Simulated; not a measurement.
# TaW (Cmmm): a series of runs

Runs on TaW. Level: PBEsol. Tasks: band structure, phonons, elastic constants.

Everything below comes from runs of the program. Logs are shortened: lines on timing, memory, paths and dates and some standing lists are left out, and cuts for length are marked.

## (1) The crystal as given

It takes space group Cmmm (No. 65, orthorhombic). The conventional cell has a = 3.228 Å, b = 4.614 Å, c = 4.521 Å, α = 90.00°, β = 90.00°, γ = 90.00°. W (site symmetry mmm) is surrounded by 4 Ta at 2.78 Å and 4 W at 2.82 Å. Around Ta (site symmetry mmm) lie 4 W at 2.78 Å and 4 Ta at 2.82 Å.

The cell comes from a database or a generator and needn't be the stable form of this composition.

## (2) Band structure, PBEsol, spin-orbit coupling, no magnetisation

Contents of input.yaml:

```yaml
crystal:
  lattice:
    - [1.61412879, -2.3070255, 0.0]
    - [1.61412879, 2.3070255, 0.0]
    - [0.0, 0.0, 4.52139841]
  atoms:
    - { symbol: W, position: [0.5, 0.5, 0.5] }
    - { symbol: Ta, position: [0.0, 0.0, 0.0] }
hamiltonian:
  xc: pbesol
  pseudopotentials: { kind: paw_fr }
magnetization:
  noncollinear: true
  spin_orbit: true
kpoints:
  mp_grid: { grid: [10, 10, 6] }
  band_path:
    path:
      - [[0.0, 0.0, 0.0], [0.3723803206, 0.3723803206, 0.0], [0.0, 0.5, 0.0], [0.0, 0.5, 0.5], [0.3723803206, 0.3723803206, 0.5], [0.0, 0.0, 0.5], [0.0, 0.0, 0.0], [-0.5, 0.5, 0.0], [-0.3723803206, 0.6276196794, 0.0], [-0.3723803206, 0.6276196794, 0.5], [-0.5, 0.5, 0.5], [-0.5, 0.5, 0.0]]
      - [[0.0, 0.0, 0.5], [-0.5, 0.5, 0.5]]
    npoints: 14
scf:
  occupations: { method: fermi_dirac, width: 0.05 }
  n_extra_bands: 6
output:
  forces: true
  stress: true
  eigenvalues: true
  fatbands: false
```

Potentials or basis: built-in PAW.

Run with:

```console
dft run input.yaml --threads 2 --pin off --max-ram 5632MiB --backend cpu --events-out ev --progress --plain --runs-dir out
```

Output:

```text
Warning: RAYON_NUM_THREADS=2 ignored (pool sized by the plan → 2); use --threads N
scf.n_extra_bands = 6 over 27 filled bands (N_el = 27.0): the run solves 33 bands
Engine: dft, x86_64-unknown-linux-gnu
Pseudopotentials: kind: paw_fr
Pseudopotential: W, paw_fr, valence charge 14, recommended cutoff 420 eV (normal), W.paw#standard-fr
Pseudopotential: Ta, paw_fr, valence charge 13, recommended cutoff 420 eV (normal), Ta.paw#standard-fr
Functional definition: PBEsol
  exchange = pbesol_x
  correlation = pbesol_c
non-collinear run that drives no moment, with spin-orbit: no starting moment large enough to seed its density (crystal.atoms[].spin), no starting occupations that ask for one, no magnetisation constraint and no magnetic field, so the semilocal B_xc is pinned to zero
Crystal: 2 atoms, lattice volume = 33.674 Å³
Basis set: ecut = 420 eV, 649 PW (Γ), exchange–correlation on 40×40×64 points (8 copies of the dense FFT grid, shifted against one another)
Bands: 33, of which v1, the nominal top of the filled ones, is band 27 counted from 1 (26 counted from 0)
Symmetry: 8 space group operations + 8 with time reversal
Magnetic group: BNS 65.482 (UNI 580), of the structure as read, at distance tolerance 3.2e-5 Å
k-points: 124 of 600
Projection manifold: j_resolved (fully-relativistic pseudo-atomic orbitals)
Non-local potential: W, projectors of the file, l = 0: 3, l = 1: 4, l = 2: 4, l = 3: 2
Non-local potential: Ta, projectors of the file, l = 0: 3, l = 1: 4, l = 2: 4, l = 3: 2
PAW form: soft (Blöchl's): semilocal exchange-correlation on the pseudo side does not see the compensation charge
PAW frozen core: W, regenerated for the run's functional, and the local potential with it (the file was generated under x = pbe(κ = 0.804, μ = 0.2195149727645171), c = pbe(β = 0.06672455060314922))
PAW frozen core: Ta, regenerated for the run's functional, and the local potential with it (the file was generated under x = pbe(κ = 0.804, μ = 0.2195149727645171), c = pbe(β = 0.06672455060314922))
PAW one-centre angular grid: W, 590 points (default); XC on 64 Gauss nodes
PAW one-centre angular grid: Ta, 590 points (default); XC on 64 Gauss nodes
Initial density: superposition of atomic densities (chi_scale 0.1, normalization cell, long waves kept (reshape's long-wave potential 0.00 eV rms))
Initial wavefunctions: pseudopotential atomic-orbital guess
Functional: x = pbesol(κ = 0.804, μ = 0.12345679012345678), c = pbesol(β = 0.046)
SCF iter   1: F=—  HF=-20112.606299 eV  |F-HF|=—  |Δ(HF+E_count)|=         —  Δρ=1.39e-1  dr2=2.11e1  dr2_m=0.00e0 (ungated)  ethr=3.10e-3  |M|=0.00e0 ∫|m|=0.00e0 μB  |m|>n=0.0e0 m-floor=0.0e0 τ_xc=0.0e0  β_m=0.30  ⟨swp⟩=5.8  Hψ=19389  notcnv=0  defer=10
preconditioner: auto → none  [metal: Δε(μ)=0.010 eV  Ē_g=5.275 eV  σ=0.050 eV  W_gap=0.05  n_scr=6 (ndim 8)  ℏωp=21.2 eV  f_vac=0.000  D(μ)=1.89/eV (n_scr^D=22)  sad-step TF]
SCF iter   2: F=—  HF=-20110.334119 eV  |F-HF|=—  |Δ(HF+E_count)|=    2.27e0  Δρ=7.37e-2  dr2=5.41e0  dr2_m=0.00e0 (ungated)  ethr=3.10e-3  |M|=0.00e0 ∫|m|=0.00e0 μB  |m|>n=0.0e0 m-floor=0.0e0 τ_xc=0.0e0  β_m=0.45  ⟨swp⟩=3.0  Hψ=7541  notcnv=0  defer=111
SCF iter   3: F=—  HF=-20109.479758 eV  |F-HF|=—  |Δ(HF+E_count)|=   8.54e-1  Δρ=1.28e-2  dr2=3.49e-2  dr2_m=0.00e0 (ungated)  ethr=3.10e-3  |M|=0.00e0 ∫|m|=0.00e0 μB  |m|>n=0.0e0 m-floor=0.0e0 τ_xc=0.0e0  β_m=0.52  ⟨swp⟩=3.6  Hψ=9919  notcnv=0  defer=119
SCF iter   4: F=—  HF=-20109.485192 eV  |F-HF|=—  |Δ(HF+E_count)|=   5.43e-3  Δρ=5.45e-3  dr2=1.72e-2  dr2_m=0.00e0 (ungated)  ethr=1.29e-4  |M|=0.00e0 ∫|m|=0.00e0 μB  |m|>n=0.0e0 m-floor=0.0e0 τ_xc=0.0e0  β_m=0.55  ⟨swp⟩=2.5  Hψ=6741  notcnv=0  defer=121
SCF iter   5: F=—  HF=-20109.485442 eV  |F-HF|=—  |Δ(HF+E_count)|=   2.51e-4  Δρ=1.62e-3  dr2=1.04e-3  dr2_m=0.00e0 (ungated)  ethr=6.37e-5  |M|=0.00e0 ∫|m|=0.00e0 μB  |m|>n=0.0e0 m-floor=0.0e0 τ_xc=0.0e0  β_m=0.58  ⟨swp⟩=2.1  Hψ=5172  notcnv=0  defer=121
SCF iter   6: F=—  HF=-20109.485438 eV  |F-HF|=—  |Δ(HF+E_count)|=   4.23e-6  Δρ=3.63e-4  dr2=7.78e-5  dr2_m=0.00e0 (ungated)  ethr=3.87e-6  |M|=0.00e0 ∫|m|=0.00e0 μB  |m|>n=0.0e0 m-floor=0.0e0 τ_xc=0.0e0  β_m=0.57  ⟨swp⟩=2.1  Hψ=5173  notcnv=0  defer=119
SCF iter   7: F=—  HF=-20109.485439 eV  |F-HF|=—  |Δ(HF+E_count)|=   1.38e-6  Δρ=9.75e-5  dr2=4.36e-6  dr2_m=0.00e0 (ungated)  ethr=2.88e-7  |M|=0.00e0 ∫|m|=0.00e0 μB  |m|>n=0.0e0 m-floor=0.0e0 τ_xc=0.0e0  β_m=0.74  ⟨swp⟩=1.9  Hψ=4635  notcnv=0  defer=119
SCF iter   8: F=-20109.485440 eV  HF=-20109.485440 eV  |F-HF|=5.51e-9  |Δ(HF+E_count)|=   2.41e-7  Δρ=1.07e-5  dr2=2.58e-8  dr2_m=0.00e0 (ungated)  ethr=3.70e-10  |M|=0.00e0 ∫|m|=0.00e0 μB  |m|>n=0.0e0 m-floor=0.0e0 τ_xc=0.0e0  ⟨swp⟩=9.9  Hψ=21172  notcnv=0
SCF 1 converged in 8 iterations: F = -20109.485440 eV  dr2 = 2.58e-8
NSCF: frozen V_eff on 170 k-points
SCF converged after 8 iterations
Magnetization: |M| = 0.0000 μB,  M = (+0.0000, +0.0000, +0.0000) μB
Absolute magnetization: 0.0000 μB (∫|m|)
  site 0: m = (+0.0000, +0.0000, +0.0000) μB, |m| = 0.0000 μB  (R = 1.15 Å)
  site 1: m = (+0.0000, +0.0000, +0.0000) μB, |m| = 0.0000 μB  (R = 1.15 Å)
Free energy (F): -20109.485440 eV
Harris-Foulkes:  -20109.485440 eV  (|F-HF|=5.51e-9)
Internal energy: -20109.470788 eV  (E = F + TS)
E sigma→0 (E₀):  -20109.478114 eV
Entropy (-TS):   -0.014651 eV (-7.326 meV/atom)
Fermi energy:    20.068079 eV
--- Per-component energies (eV) ---
  E_band       = -194.930928
  E_kinetic    = 815.571407
  E_local      = -1159.674555  (includes V_loc(G=0)·N_el)
  E_nonlocal   = 13.470076
  E_hartree    = 409.305893
  E_xc         = -481.335262
  E_vxc        = -441.818999  (∫ρ·V_xc dr)
  E_paw        = -16748.139320  (= ΣΔE_a)
  E_vpaw       = -241.090986  (= ΣTr[D̂ρ^β])
  E_aug_tail   = 0.000072  (compensation charges beyond the density's cutoff)
  E_ewald      = -2959.114090
  E_core_change = 0.444988  (= ΣΔE_core)
  E_smearing   = -0.014651  (= −TS)
  E_closure    = -0.000000  (closes the sum)
  Σ components = -20109.485440   (vs F -20109.485440, Δ=0.00e0)
--- Forces (eV/Å), atoms counted from 1 ---
  atom   1  W     -0.00000000     0.00000000     0.00000000
  atom   2  Ta    -0.00000000     0.00000000     0.00000000
  max |Σ_I F_I| component: 2.58e-25 eV/Å
--- Stress (GPa, compression-positive) ---
       -4.460529       0.000000       0.000000
        0.000000      -5.699448       0.000000
        0.000000       0.000000      -4.409557
  P = ⅓ Tr σ = -4.8565 GPa (-48.565 kbar)
--- Band table (eV; the first three rows and the last of 124) ---
  k-point 0: bands = ["-52.9987", "-52.9987", "-46.6282", "-46.6282", "-24.3247", "-24.3247", "-19.3845", "-19.3845", "-14.6437", "-14.6437", "-14.2244", "-14.2244", "-10.6898", "-10.6898", "-10.2906", "-10.2906", "11.7149", "11.7149", "15.1667", "15.1667", "17.8689", "17.8689", "19.9290", "19.9290", "20.1313", "20.1313", "20.6299", "20.6299", "21.7264", "21.7264", "22.9510", "22.9510", "23.1989"]
  k-point 1: bands = ["-52.9986", "-52.9986", "-46.6285", "-46.6285", "-24.3228", "-24.3228", "-19.3846", "-19.3846", "-14.6305", "-14.6305", "-14.2248", "-14.2248", "-10.7207", "-10.7207", "-10.2925", "-10.2925", "12.0431", "12.0431", "15.1815", "15.1815", "17.9832", "17.9832", "20.0407", "20.0407", "20.1629", "20.1629", "20.5734", "20.5734", "20.9045", "20.9045", "22.8552", "22.8552", "23.1732"]
  k-point 2: bands = ["-52.9984", "-52.9984", "-46.6292", "-46.6292", "-24.3190", "-24.3190", "-19.3849", "-19.3849", "-14.6036", "-14.6036", "-14.2256", "-14.2256", "-10.7828", "-10.7828", "-10.2963", "-10.2963", "12.9374", "12.9374", "14.9869", "14.9869", "18.2845", "18.2845", "19.5787", "19.5787", "19.8152", "19.8152", "20.1592", "20.1592", "21.2816", "21.2816", "22.3808", "22.3808", "23.1150"]
  k-point 123: bands = ["-52.9133", "-52.9133", "-46.5037", "-46.5037", "-24.5358", "-24.5358", "-19.6891", "-19.6891", "-15.0243", "-15.0243", "-14.6495", "-14.6495", "-11.3623", "-11.3623", "-10.8745", "-10.8745", "16.3869", "16.3869", "16.8805", "16.8805", "17.4670", "17.4670", "17.8365", "17.8365", "20.1480", "20.1480", "21.0461", "21.0461", "21.1092", "21.1092", "22.0376", "22.0376", "25.8746"]
```

Wall time 20 s (2 threads of Intel Xeon Platinum 8375C at 2.90GHz (Ice Lake), shared host); peak memory 0.65 GiB.

What came out:

| Quantity | Value |
| --- | --- |
| Free energy | -20109.4854 eV |
| Pressure | -4.9 GPa |
| Band gap on the k mesh | none (metal or under the smearing width) |

Stress tensor (GPa, compression positive):
```
-4.46  0.00  0.00
 0.00 -5.70  0.00
 0.00  0.00 -4.41
```

Levels at the corners of the path, in eV from the Fermi level:
| point | band 23 | band 24 | band 25 | band 26 | band 27 | band 28 | band 29 | band 30 |
| --- | --- | --- | --- | --- | --- | --- | --- | --- |
| Γ | -0.14 | -0.14 | 0.06 | 0.06 | 0.56 | 0.56 | 1.66 | 1.66 |
| X | -2.25 | -2.25 | -0.23 | -0.23 | 2.71 | 2.71 | 3.43 | 3.43 |
| S | -1.63 | -1.63 | -1.18 | -1.18 | -0.76 | -0.76 | 2.37 | 2.37 |
| R | -1.95 | -1.95 | 1.29 | 1.29 | 1.70 | 1.70 | 3.02 | 3.02 |
| A | -2.15 | -2.15 | -2.02 | -2.02 | -1.71 | -1.71 | 3.59 | 3.59 |
| Z | -0.85 | -0.85 | -0.56 | -0.56 | -0.12 | -0.12 | 2.05 | 2.05 |
| Γ | -0.14 | -0.14 | 0.06 | 0.06 | 0.56 | 0.56 | 1.66 | 1.66 |
| Y | -2.22 | -2.22 | 1.31 | 1.31 | 3.55 | 3.55 | 4.64 | 4.64 |
| X1 | -2.25 | -2.25 | -0.23 | -0.23 | 2.71 | 2.71 | 3.43 | 3.43 |
| A1 | -2.15 | -2.15 | -2.02 | -2.02 | -1.71 | -1.71 | 3.59 | 3.59 |
| T | -2.23 | -2.23 | 0.08 | 0.08 | 0.98 | 0.98 | 1.04 | 1.04 |
| Y | -2.22 | -2.22 | 1.31 | 1.31 | 3.55 | 3.55 | 4.64 | 4.64 |
| Z | -0.85 | -0.85 | -0.56 | -0.56 | -0.12 | -0.12 | 2.05 | 2.05 |
| T | -2.23 | -2.23 | 0.08 | 0.08 | 0.98 | 0.98 | 1.04 | 1.04 |

Caveat: the PAW data sets come from PBE, with cores solved anew for the run's functional, which leaves a small shift of forces and pressure.

[end of part 1 of 2]
